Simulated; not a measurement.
## BiSe under changes of volume

One of the cells (26.865 Å³/atom); the others are scaled copies at fixed shape and fractional positions:

```
CELL_PARAMETERS angstrom
0.00000 2.99500 2.99500
2.99500 0.00000 2.99500
2.99500 2.99500 0.00000
ATOMIC_POSITIONS crystal
Bi 0.00000 0.00000 0.00000
Se 0.50000 0.50000 0.50000
```

Measurements of this composition are mostly on another form, of space group No. 164.

```yaml
Program: an electronic-structure code
Functional: HSE06
Potentials_or_basis: built-in PAW
Cutoff: "420 eV (not typed: the program's choice for these potentials)"
k_mesh: 6 × 6 × 6
Occupations: fermi-dirac, width 0.05 eV
Spin: no spin polarisation
```

```tsv
volume (Å³/atom)	energy over the lowest point (meV/atom)	pressure (GPa)
25.253	82.70	9.5
25.791	54.29	7.4
26.328	32.55	5.6
26.865	16.81	3.9
27.403	?	?
27.940	1.05	1.0
28.477	0.00	-0.2
```

Problem. What does the run at 27.403 Å³/atom give?

Solution. Energy over the lowest point 6.50 meV/atom; pressure 2.3 GPa.

Worked out: A Birch-Murnaghan fit of order 3 (a polynomial in V^(-2/3)) to the other rows has its minimum at 28.34 Å³/atom with B0 = V·E''(V) = 64 GPa and B' = 4.3. It gives 6.48 meV/atom at 27.403 Å³/atom, against the run's 6.50, and -dE/dV = 2.3 GPa, against 2.3.

Energies are extrapolated to zero smearing.

Caveats: the PAW data sets come from PBE, with cores solved anew for the run's functional, which leaves a small shift of forces and pressure; the thresholds are loose for stress.

Time and hardware: 7 timed runs behind this (HSE06 single point; inputs of 2 atoms) needed 17 to 25 s of wall time each (median 19 s), on one NVIDIA H100 GPU, with 2 threads of AMD EPYC 7R13 (Zen 3). The hosts were shared, so the times are rough. The program was a development build.
